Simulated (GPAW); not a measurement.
Runs of GPAW 26.7.0 on PbSe (Clausthalite). It takes space group Fm-3m (No. 225, cubic). The conventional cell has a = 6.121 Å, b = 6.121 Å, c = 6.121 Å, α = 90.00°, β = 90.00°, γ = 90.00°. Pb (site symmetry m-3m) has 6 Se at 3.06 Å as nearest neighbours. Around Se (site symmetry m-3m) lie 6 Pb at 3.06 Å. 

| task | level | potentials or basis | spin | cell | k mesh | cutoff (eV) | maxiter | optimizer | fmax | max steps | convergence | mesh quality | gap on the mesh (eV) | pressure (GPa) | relaxed volume (Å³/atom) |
| --- | --- | --- | --- | --- | --- | --- | --- | --- | --- | --- | --- | --- | --- | --- | --- |
| relaxation of cell and atoms | PBEsol | PAW data sets generated in the run's folder for this functional, pw | off | relaxed | 8 × 8 × 8 | 600 | 150 | BFGS | 0.02 eV/Å | 60 | density=1e-05 forces=0.0001 | not flagged | (b) | 0.0 | (d) |
| band structure | RPBE | the program's PAW data sets (release 1.2.1) made for this functional, pw | off | as given | 8 × 8 × 8 | 600 | 150 | - | - | - | - | not flagged | 0.32 | 4.0 | - |
| relaxation of cell and atoms | RPBE | the program's PAW data sets (release 1.2.1) made for this functional, pw | off | relaxed to 2 GPa | 8 × 8 × 8 | 600 | 150 | BFGS | 0.05 eV/Å | 40 | density=1e-05 forces=0.0001 | not flagged | 0.44 | 2.1 | - |
| relaxation of cell and atoms | revPBE | the program's PAW data sets (release 1.2.1) made for this functional, pw | off | relaxed to -1 GPa | 8 × 8 × 8 | 600 | 150 | FIRE | 0.05 eV/Å | 40 | density=1e-05 forces=0.0001 | not flagged | 0.60 | -1.1 | - |
| band structure | revPBE | the program's PAW data sets (release 1.2.1) made for this functional, pw | off | as given | 8 × 8 × 8 | 600 | 150 | - | - | - | - | not flagged | 0.30 | 3.5 | - |
| band structure | WC | PAW data sets generated in the run's folder for this functional, pw | SOC, no magnetisation | as given | 6 × 6 × 6 | 600 | 150 | - | - | - | - | not flagged | 0.48 | -0.8 | - |
| relaxation of cell and atoms | revPBE+D4 | the program's PAW data sets (release 1.2.1) made for this functional, pw | off | relaxed | 8 × 8 × 8 | 600 | 150 | BFGS | 0.05 eV/Å | 100 | density=1e-05 forces=0.0001 | not flagged | 0.30 | 0.1 | - |
| relaxation of cell and atoms | RPBE+D4 | the program's PAW data sets (release 1.2.1) made for this functional, pw | off | relaxed | 8 × 8 × 8 | 600 | 150 | FIRE | 0.01 eV/Å | 100 | density=1e-05 forces=0.0001 | not flagged | 0.32 | 0.1 | - |
| relaxation of cell and atoms | RPBE+D3(BJ) | the program's PAW data sets (release 1.2.1) made for this functional, pw | off | relaxed | 8 × 8 × 8 | 600 | 150 | BFGS | 0.01 eV/Å | 100 | density=1e-05 forces=0.0001 | not flagged | (c) | 0.0 | 23.59 |
| relaxation of cell and atoms | LDA | the program's PAW data sets (release 1.2.1) made for this functional, pw | off | relaxed | 8 × 8 × 8 | 600 | 150 | BFGS | 0.02 eV/Å | 100 | density=1e-05 forces=0.0001 | not flagged | 0.02 | 0.1 | (a) |
| band structure | LDA | the program's PAW data sets (release 1.2.1) made for this functional, pw | off | as given | 8 × 8 × 8 | 600 | 150 | - | - | - | - | not flagged | 0.14 | -2.3 | - |

Alike in all rows: smearing fermi-dirac 0.05 eV.

Question: Fill in the values left out.

Answer: (a) 27.37; (b) 0.11; (c) 0.56; (d) 28.27.

Caveats: spin-orbit coupling is left out, which as a rule narrows the gap of such compounds by several tenths of an eV (some runs); the real-space grid changes only in steps as the cell moves (some runs); the relaxation stopped at its first step, so nothing moved (some runs); spin-orbit coupling was added after a scalar SCF, so levels and gaps hold it while energy, forces, pressure and moments don't (some runs); this program's spin-orbit splittings come out too wide for heavy elements (some runs); the volume moved by over 15 % at a fixed basis, so the end points are rough (some runs); the volume moved by -18 % from the deposited cell, more than functionals usually miss (some runs).

A k mesh can miss the band edges, and rows without SOC leave out spin-orbit coupling on Pb, Se.

Runs at the PBE level aren't shown here.

Timing: 11 timed runs behind this (inputs of 2 atoms) took 19 to 99 s of wall time each (median 54 s), on one thread of Arm Neoverse V1 or Arm Neoverse V2. Of these: RPBE+D4 cell relaxation, 19 s; WC band structure, 47 s; LDA cell relaxation, 52 s; PBEsol cell relaxation, 55 s; LDA band structure, 73 s; revPBE cell relaxation, 99 s. The times give a sense of scale, and aren't a controlled comparison. The hosts were shared with other jobs.
